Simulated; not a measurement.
# SiC with vanadium replacing Si — gradients around a point defect

Defect: vanadium replacing Si, cell charge +1, 32 atoms; a supercell of SiC (wurtzite type, P6_3mc) built from a COD entry, with the ions relaxed around the defect (PBE).

Space group P3m1 (No. 156); a = 6.1520, c = 10.0960 Å, γ = 120.00°.

| site | Wyckoff | site symmetry | x | y | z |
| --- | --- | --- | --- | --- | --- |
| V | 1a | 3m. | 0.0000 | 0.0000 | 0.9999 |
| Si2 | 1a | 3m. | 0.0000 | 0.0000 | 0.5017 |
| Si3 | 3d | .m. | 0.9960 | 0.4980 | 0.0049 |
| Si4 | 3d | .m. | 0.9995 | 0.4997 | 0.5020 |
| Si9 | 3d | .m. | 0.1684 | 0.8316 | 0.2531 |
| Si10 | 3d | .m. | 0.1672 | 0.8328 | 0.7495 |
| Si15 | 1c | 3m. | 0.6667 | 0.3333 | 0.2544 |
| Si16 | 1c | 3m. | 0.6667 | 0.3333 | 0.7517 |
| C17 | 1a | 3m. | 0.0000 | 0.0000 | 0.1902 |
| C18 | 1a | 3m. | 0.0000 | 0.0000 | 0.6907 |
| C19 | 3d | .m. | 0.9995 | 0.4997 | 0.1911 |
| C20 | 3d | .m. | 0.9995 | 0.4998 | 0.6904 |
| C25 | 3d | .m. | 0.1666 | 0.8334 | 0.4403 |
| C26 | 3d | .m. | 0.1708 | 0.8292 | 0.9389 |
| C31 | 1c | 3m. | 0.6667 | 0.3333 | 0.4411 |
| C32 | 1c | 3m. | 0.6667 | 0.3333 | 0.9400 |

One atom of each set is listed.

Level of theory: DFT, PBE, plane waves and PAW, scalar-relativistic, 420 eV cutoff, Γ-centred 4×4×2 k-points, Fermi–Dirac smearing 0.01 eV, cell charge +1.

V_zz is the principal component of the electric field gradient with the largest magnitude, η = (V_xx − V_yy)/V_zz and C_Q = eQV_zz/h.

Moments used: Q(51V) = -52.00 mb. A dash for C_Q marks nuclei without such a moment.

The last gradient column comes from a run on the pure host: its own cell of 4 atoms at the same lattice, PBE, 12×12×7 k-points, ions relaxed with PBE. Small differences can come from the two k-meshes. Its pressure is 3 GPa.

(1) What gradients do the nuclei at and around the defect feel?

## Answers

(1) The run is not spin-polarised.

| site | atoms alike | distance (Å) | V_zz (10²¹ V/m²) | η | C_Q (MHz) | V_zz (η) in the pure host |
| --- | --- | --- | --- | --- | --- | --- |
| V | 1 | 0.00 | 0.94 | 0.00 | -1.18 | Si 0.34 (0.00) |
| C26 | 3 | 1.92 | -0.66 | 0.08 | – | 0.20 (0.00) |
| C17 | 1 | 1.92 | -0.74 | 0.00 | – | 0.20 (0.00) |
| Si3 | 3 | 3.08 | 1.68 | 0.54 | – | 0.34 (0.00) |
| Si10 | 3 | 3.09 | 2.24 | 0.09 | – | 0.34 (0.00) |
| C18 | 1 | 3.12 | 0.15 | 0.00 | – | 0.20 (0.00) |
| Si9 | 3 | 3.12 | 1.68 | 0.09 | – | 0.34 (0.00) |
| C32 | 1 | 3.60 | 0.028 | 0.00 | – | 0.20 (0.00) |
| C19 | 3 | 3.63 | 0.30 | 0.22 | – | 0.20 (0.00) |
| C31 | 1 | 5.70 | 0.32 | 0.00 | – | 0.20 (0.00) |
| Si4 | 3 | 5.89 | 0.62 | 0.37 | – | 0.34 (0.00) |

The nearest sites are listed, then the nearest (where missing) and the farthest of each element: 11 of 16 sites, with |V_zz| up to 0.81 on the others.

Against the pure host, among the host's own atoms, the gradient tensor moves most on Si10 at 3.09 Å, by 1.91 along its most changed direction (V_zz from 0.34 to 2.24); on Si4, the farthest listed (5.89 Å), it moves by 0.29. On C26, Si3 and Si9 the largest value lies along another axis than in the host, so the two V_zz can't be compared directly. On C17 the defect's part outweighs the host's, and V_zz turns sign along the same axis.

The impurity has 4 C at 1.92 Å; also 1 C at 3.12 Å.

The defect repeats with the cell of 32 atoms, so it feels its images. Si3, C32, C19, C31 and Si4 lie about as near to a second image as to the first, so V_zz and η there (zeros too) aren't those beside a lone defect. The relaxation keeps the site symmetry 3m of the start, so the impurity can move only along its axis; a start off the site could end lower. A uniform background compensates the cell's charge. The cell keeps the host's lattice, and with the defect in it the PBE pressure is 7 GPa (in a charged cell this depends on the convention for the mean potential).

The relaxation (5 steps) took 89 s of wall time (89 s of CPU time) and 0.72 GiB at its peak, on 1 thread of Arm Neoverse V2 (aarch64; 8 cores open to the job, memory cap 3.0 GiB, no GPU), a shared host with a load of 0.5 a core.
